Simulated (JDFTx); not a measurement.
## TiCo in JDFTx: the effect of Hubbard term

TiCo:

```xyz
2
Lattice="2.9861 0.0000 0.0000 0.0000 2.9861 0.0000 0.0000 0.0000 2.9861" Properties=species:S:1:pos:R:3 pbc="T T T"
Co    1.4931    1.4931    1.4931
Ti    0.0000    0.0000    0.0000
```

The cell comes from a database or a generator and needn't be the stable form of this composition.

Alike in all runs:

* Program: JDFTx 1.7.0 (patched build)
* Task: single point
* Functional: PBE
* Potentials or basis: PseudoDojo-SR-PBE-0.5-standard with smoothed tails
* Cutoff: 1306 eV
* Density cutoff: 10449 eV
* k mesh: 9 × 9 × 9
* Occupations: fermi-dirac, width 0.05 eV
* Spin: collinear spin, ferromagnetic start
* Starting moments: [2.0, 1.0] μB
* Local potential set to -Z/r beyond: 6 bohr
* Density cutoff over wavefunction cutoff: 8
* Max SCF steps: 100
* SCF threshold on the energy: 1e-09 Ha
* Solver of the electrons: scf
* Further solve for the empty bands: yes

| Hubbard term | pressure (GPa) | moment (μB) |
| --- | --- | --- |
| none | -0.5 | 0.82 |
| Co d U = 1 eV, Ti d U = 1 eV | 1.9 | 0.84 |
| Co d U = 2 eV, Ti d U = 2 eV | ? | ? |
| Co d U = 3 eV, Ti d U = 3 eV | 10.4 | 0.48 |
| Co d U = 4 eV, Ti d U = 4 eV | 19.1 | 0.15 |
| Co d U = 6 eV, Ti d U = 6 eV | 39.0 | 0.62 |
| Co d U = 8 eV, Ti d U = 8 eV | 84.0 | 4.62 |

What does the run with Hubbard term Co d U = 2 eV, Ti d U = 2 eV give?

Pressure 5.6 GPa; moment 0.78 μB.

Worked out: A parabola through the other rows of the pressure, of slope 4.1 GPa per eV there, gives 3.3 GPa, against the run's 5.6. The moment follows no smooth curve through the other rows.

Caveats: the U is typed as a test and isn't derived for this compound (some runs); the pressure on the cell as given is tens of GPa (some runs).

Wall time of the runs with 2 atoms in the input: PBE single point, 2.7 min; PBE+U single point (6 runs), 2.6 to 3 min each. They ran on one thread of Intel Xeon 6975P-C (Granite Rapids). Launch command: `jdftx -c 1 -i TiCo.in -o TiCo.out`. Each time covers all that its run computed. The hosts were shared, so the times are rough.
